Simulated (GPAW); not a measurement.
Runs of GPAW 26.7.0 on SrHI. Symmetry: P4/nmm, No. 129, tetragonal system. The conventional cell has a = 4.371 Å, b = 4.371 Å, c = 8.450 Å, α = 90.00°, β = 90.00°, γ = 90.00°. I (site symmetry 4mm) is surrounded by 4 Sr at 3.20 Å and 4 H at 3.35 Å. Sr (site symmetry 4mm) has 4 H at 2.76 Å as nearest neighbours. Around H (site symmetry -4m2) lie 4 Sr at 2.76 Å and 4 H at 3.09 Å. 

```tsv
task	level	potentials or basis	cell	k mesh	band path	band points	gap on the mesh (eV)	pressure (GPa)	V0 of scaled cells (Å³/atom)	B0 (GPa)	largest force (eV/Å)
equation of state	PBEsol	PAW data sets generated in the run's folder for this functional, pw	as given	5 × 5 × 3	-	-	-	-	26.59	32	-
single point	PBE	GPAW PAW data sets (gpaw-data 1.2.1), pw	as given	6 × 6 × 3	-	-	2.33	1.4	-	-	1.77
band structure	r2SCAN	GPAW PAW data sets (gpaw-data 1.2.1), pw	as given	5 × 5 × 3	GXMGZRAZ,XR,MA	60	2.71	(a)	-	-	1.85
equation of state	PBE	GPAW PAW data sets (gpaw-data 1.2.1), pw	as given	6 × 6 × 3	-	-	-	-	28.18	(b)	-
equation of state	LDA	the program's PAW data sets (release 1.2.1) made for this functional, pw	as given	5 × 5 × 3	-	-	-	-	25.52	36	-
single point	PBE	GPAW PAW data sets (gpaw-data 1.2.1), pw	atoms moved at random, drawn with an rms of 0.05 Å	6 × 6 × 3	-	-	2.35	1.5	-	-	1.78
```

Alike in all rows: no spin polarisation; cutoff (eV) 600; smearing fermi-dirac 0.05 eV.

Problem. Fill in the values left out.

Solution. (a) 1.2; (b) 28.

Caveats: the cell was scaled at fixed shape and fractional positions, which overstates the stiffness of a crystal with free parameters, most of all of layers and chains (some runs); spin-orbit coupling is left out, which moves the levels of the heavy elements (some runs); an odd mesh through Γ misses points on the zone boundary, where band edges often lie (some runs); forces of over 1 eV/Å show positions far from the minimum, so gaps and moduli don't describe the material at rest (some runs); the PAW data sets were made with another functional, which shifts forces and pressure a little (some runs).

A k mesh can miss the band edges, and the runs leave out spin-orbit coupling on I, Sr.

Wall-clock times with 6 atoms in the input: PBE single point (2 runs), 48 s to 2.1 min each; LDA equation of state, 3.2 min; PBEsol equation of state, 3.5 min; PBE equation of state, 5.7 min; r2SCAN band structure, 7.3 min. They ran on one thread of Arm Neoverse V2. Each time covers all that its run computed. The hosts were shared with other jobs, which can slow a run.
